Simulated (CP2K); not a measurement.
Runs of CP2K 2026.2 on NbRu. Symmetry: Pm-3m, No. 221, cubic system. The conventional cell has a = 3.184 Å, b = 3.184 Å, c = 3.184 Å, α = 90.00°, β = 90.00°, γ = 90.00°. Around Ru (site symmetry m-3m) lie 8 Nb at 2.76 Å. Around Nb (site symmetry m-3m) lie 8 Ru at 2.76 Å. 

```tsv
task	level	potentials or basis	smearing	EPS_DEFAULT	NGRIDS	points a segment of the path (NPOINTS)	bands added on the path	CUTOFF of the grids	gap on the mesh (eV)	pressure (GPa)	V0 of scaled cells (Å³/atom)	B0 (GPa)
band structure	LDA	GTH_POTENTIALS Ru GTH-PADE-q16, Nb GTH-PADE-q13; TZVP-MOLOPT-PBE-GTH basis	fermi-dirac 0.05 eV	1.0E-9	4	10	2	450 Ry	none	(a)	-	-
band structure	r2SCAN	POTENTIAL_UZH Ru GTH-SCAN-q16, Nb GTH-SCAN-q13; TZVP-MOLOPT-SCAN-GTH basis	fermi-dirac 0.0259 eV	1.0E-9	4	6	6	675 Ry	none	0.5	-	-
equation of state	LDA	GTH_POTENTIALS Ru GTH-PADE-q16, Nb GTH-PADE-q13; TZVP-MOLOPT-PBE-GTH basis	fermi-dirac 0.0259 eV	1.0E-10	4	-	-	450 Ry	-	-	15.29	278
equation of state	r2SCAN	POTENTIAL_UZH Ru GTH-SCAN-q16, Nb GTH-SCAN-q13; TZVP-MOLOPT-SCAN-GTH basis	fermi-dirac 0.05 eV	1.0E-10	5	-	-	675 Ry	-	-	16.18	246
equation of state	r2SCAN	POTENTIAL_UZH Ru GTH-SCAN-q16, Nb GTH-SCAN-q13; TZVP-MOLOPT-SCAN-GTH basis	fermi-dirac 0.05 eV	1.0E-9	4	-	-	675 Ry	-	-	16.18	246
```

Alike in all rows: no spin polarisation; cell as given; k mesh 8 × 8 × 8.

Q: Fill in the values left out.

A: (a) -13.3.

Caveats: the basis of atomic orbitals isn't converged, which shifts pressures, moduli and gaps.

A k mesh can miss the band edges, and the runs leave out spin-orbit coupling on Nb, Ru.

A gap of «none» marks a metal or a gap under the smearing width.

Not every run made on this cell is shown here.

Wall time of the runs with 2 atoms in the input: LDA band structure, 63 s; r2SCAN band structure, 2.2 min; LDA equation of state, 7 min; r2SCAN equation of state (2 runs), 17 to 28 min each. They ran on one thread of various AMD EPYC, Arm Neoverse and Intel Xeon processors. The times give a sense of scale, and aren't a controlled comparison. The hosts were shared with other jobs.
